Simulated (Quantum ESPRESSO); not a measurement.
# BiO (R3m) in Quantum ESPRESSO: reference runs, part 2 of 2

Quantum ESPRESSO 7.5.

## Step 3: Single point, PBE (atoms moved at random, drawn with an rms of 0.05 Å)

The input, pw.in:

```
&CONTROL
  calculation = 'scf'
  prefix = 'pwscf'
  outdir = './tmp'
  pseudo_dir = './pseudo'
  tprnfor = .true.
  tstress = .true.
  disk_io = 'nowf'
/
&SYSTEM
  ibrav = 0
  nat = 2
  ntyp = 2
  ecutwfc = 55
  ecutrho = 440
  nbnd = 17
  occupations = 'smearing'
  smearing = 'fd'
  degauss = 0.00367493
/
&ELECTRONS
  conv_thr = 4d-10
  electron_maxstep = 120
  mixing_beta = 0.5
/
ATOMIC_SPECIES
Bi   208.9804 Bi_pbe_v1.uspp.F.UPF
O     15.9990 O.pbe-n-kjpaw_psl.0.1.UPF
CELL_PARAMETERS angstrom
   1.9998985427    1.1546419620    3.1223286876
  -1.9998985427    1.1546419620    3.1223286876
   0.0000000000   -2.3092839240    3.1223286876
ATOMIC_POSITIONS crystal
Bi     0.0127520000    0.0134100000   -0.0038350000
O      0.2699080000    0.2734030000    0.2604060000
K_POINTS automatic
8 8 8 0 0 0
```

Potentials or basis: SSSP 1.3 efficiency PBE.

The run is started by

```
> OMP_NUM_THREADS=1 pw.x -in pw.in > pw.out
```

pw.out:

```text
This program is part of the open-source Quantum ESPRESSO suite
     for quantum simulation of materials; please cite
         "P. Giannozzi et al., J. Phys.:Condens. Matter 21 395502 (2009);
         "P. Giannozzi et al., J. Phys.:Condens. Matter 29 465901 (2017);
         "P. Giannozzi et al., J. Chem. Phys. 152 154105 (2020);
     in publications or presentations arising from this work. More details at

     file O.pbe-n-kjpaw_psl.0.1.UPF: wavefunction(s)  2P renormalized

     G-vector sticks info
     --------------------
     sticks:   dense  smooth     PW     G-vecs:    dense   smooth      PW
     Sum        1673     833    257                45513    16077    2793

     Using Slab Decomposition

     bravais-lattice index     =            0
     lattice parameter (alat)  =       7.3388  a.u.
     unit-cell volume          =     291.9320 (a.u.)^3
     number of atoms/cell      =            2
     number of atomic types    =            2
     number of electrons       =        21.00
     number of Kohn-Sham states=           17
     kinetic-energy cutoff     =      55.0000  Ry
     charge density cutoff     =     440.0000  Ry
     scf convergence threshold =      4.0E-10
     mixing beta               =       0.5000
     number of iterations used =            8  plain     mixing
     Exchange-correlation= SLA  PW   PBX  PBC
                           (   1   4   3   4   0   0   0)

     celldm(1)=   7.338789  celldm(2)=   0.000000  celldm(3)=   0.000000
     celldm(4)=   0.000000  celldm(5)=   0.000000  celldm(6)=   0.000000

     crystal axes: (cart. coord. in units of alat)
               a(1) = (   0.514971   0.297318   0.803994 )
               a(2) = (  -0.514971   0.297318   0.803994 )
               a(3) = (   0.000000  -0.594637   0.803994 )

     reciprocal axes: (cart. coord. in units 2 pi/alat)
               b(1) = (  0.970929  0.560566  0.414597 )
               b(2) = ( -0.970929  0.560566  0.414597 )
               b(3) = ( -0.000000 -1.121133  0.414597 )

     PseudoPot. # 1 for Bi read from file:
     Bi_pbe_v1.uspp.F.UPF
     Pseudo is Ultrasoft + core correction, Zval = 15.0
     Generated by new atomic code, or converted to UPF format
     Using radial grid of  899 points,  6 beta functions with:
                l(1) =   0
                l(2) =   0
                l(3) =   1
                l(4) =   1
                l(5) =   2
                l(6) =   2
     Q(r) pseudized with  6 coefficients,  rinner =    1.000   1.000   1.000
                                                       1.000   1.000

     PseudoPot. # 2 for O  read from file:
     O.pbe-n-kjpaw_psl.0.1.UPF
     Pseudo is Projector augmented-wave + core cor, Zval =  6.0
     Generated using "atomic" code by A. Dal Corso  v.5.0.99 svn rev. 10869
     Shape of augmentation charge: BESSEL
     Using radial grid of 1095 points,  4 beta functions with:
                l(1) =   0
                l(2) =   0
                l(3) =   1
                l(4) =   1
     Q(r) pseudized with 0 coefficients

     atomic species   valence    mass     pseudopotential
     Bi               15.00   208.98040     Bi( 1.00)
     O                 6.00    15.99900     O ( 1.00)

     No symmetry found

   Cartesian axes

     site n.     atom                  positions (alat units)
         1        Bi     tau(   1) = (  -0.0003389   0.0100589   0.0179508  )
         2        O      tau(   2) = (  -0.0017998   0.0066894   0.6461840  )

     number of k points=   260  Fermi-Dirac smearing, width (Ry)=  0.0037

     Number of k-points >= 100: set verbosity='high' to print them.

     Dense  grid:    45513 G-vectors     FFT dimensions: (  50,  50,  50)

     Smooth grid:    16077 G-vectors     FFT dimensions: (  36,  36,  36)

     Check: negative core charge=   -0.000002

     Initial potential from superposition of free atoms

     starting charge      20.0000, renormalised to      21.0000

     negative rho (up, down):  4.373E-02 0.000E+00
     Starting wfcs are   13 randomized atomic wfcs +    4 random wfcs

     Self-consistent Calculation

     iteration #  1     ecut=    55.00 Ry     beta= 0.50
     Davidson diagonalization with overlap
     ethr =  1.00E-02,  avg # of iterations =  5.9

     negative rho (up, down):  4.031E-02 0.000E+00

     total energy              =    -226.68633521 Ry
     estimated scf accuracy    <       0.60654860 Ry

     iteration #  2     ecut=    55.00 Ry     beta= 0.50
     Davidson diagonalization with overlap
     ethr =  2.89E-03,  avg # of iterations =  2.0

     negative rho (up, down):  4.102E-02 0.000E+00

     total energy              =    -226.75314529 Ry
     estimated scf accuracy    <       0.54908181 Ry

     iteration #  3     ecut=    55.00 Ry     beta= 0.50
     Davidson diagonalization with overlap
     ethr =  2.61E-03,  avg # of iterations =  2.0

     negative rho (up, down):  4.095E-02 0.000E+00

     total energy              =    -226.86620183 Ry
     estimated scf accuracy    <       0.03646248 Ry

     iteration #  4     ecut=    55.00 Ry     beta= 0.50
     Davidson diagonalization with overlap
     ethr =  1.74E-04,  avg # of iterations =  2.1
[... 46 lines left out ...]
     negative rho (up, down):  4.122E-02 0.000E+00

     total energy              =    -226.87155080 Ry
     estimated scf accuracy    <          1.3E-09 Ry

     iteration # 10     ecut=    55.00 Ry     beta= 0.50
     Davidson diagonalization with overlap
     ethr =  6.34E-12,  avg # of iterations =  3.6

     negative rho (up, down):  4.122E-02 0.000E+00

     total energy              =    -226.87155080 Ry
     estimated scf accuracy    <          4.3E-10 Ry

     iteration # 11     ecut=    55.00 Ry     beta= 0.50
     Davidson diagonalization with overlap
     ethr =  2.05E-12,  avg # of iterations =  2.0

     negative rho (up, down):  4.122E-02 0.000E+00

     End of self-consistent calculation

     Number of k-points >= 100: set verbosity='high' to print the bands.

     the Fermi energy is    10.0691 ev

!    total energy              =    -226.87155080 Ry
     estimated scf accuracy    <          2.8E-10 Ry
     smearing contrib. (-TS)   =      -0.00081619 Ry
     internal energy E=F+TS    =    -226.87073460 Ry

     The total energy is F=E-TS. E is the sum of the following terms:
     one-electron contribution =     -62.76187510 Ry
     hartree contribution      =      44.79396436 Ry
     xc contribution           =     -71.96153022 Ry
     ewald contribution        =    -127.40036463 Ry
     one-center paw contrib.   =      -9.54092901 Ry

     convergence has been achieved in  11 iterations

     negative rho (up, down):  4.122E-02 0.000E+00

     Forces acting on atoms (cartesian axes, Ry/au):

     atom    1 type  1   force =    -0.00023825   -0.00059886    0.00058181
     atom    2 type  2   force =     0.00023825    0.00059886   -0.00058181

     Total force =     0.001228     Total SCF correction =     0.000002

     Computing stress (Cartesian axis) and pressure

     negative rho (up, down):  4.122E-02 0.000E+00
          total   stress  (Ry/bohr**3)                   (kbar)     P=        2.07
   0.00000835  -0.00000243  -0.00000326            1.23       -0.36       -0.48
  -0.00000243   0.00002075  -0.00000753           -0.36        3.05       -1.11
  -0.00000326  -0.00000753   0.00001320           -0.48       -1.11        1.94

=------------------------------------------------------------------------------=
   JOB DONE.
=------------------------------------------------------------------------------=
```

What came out:

```
Free energy            : -3086.7447 eV
Pressure               : 0.2 GPa
Largest force          : 0.022 eV/Å
Band gap on the k mesh : none (metal or under the smearing width)
```

Forces in eV/Å, atoms in the order of the input:
```
Bi  -0.006 -0.015  0.015
O    0.006  0.015 -0.015
```

Caveat: spin-orbit coupling is left out, which moves the levels of the heavy elements; an odd number of electrons without spin polarisation forces a metal; a magnetic or distorted state may lie lower.
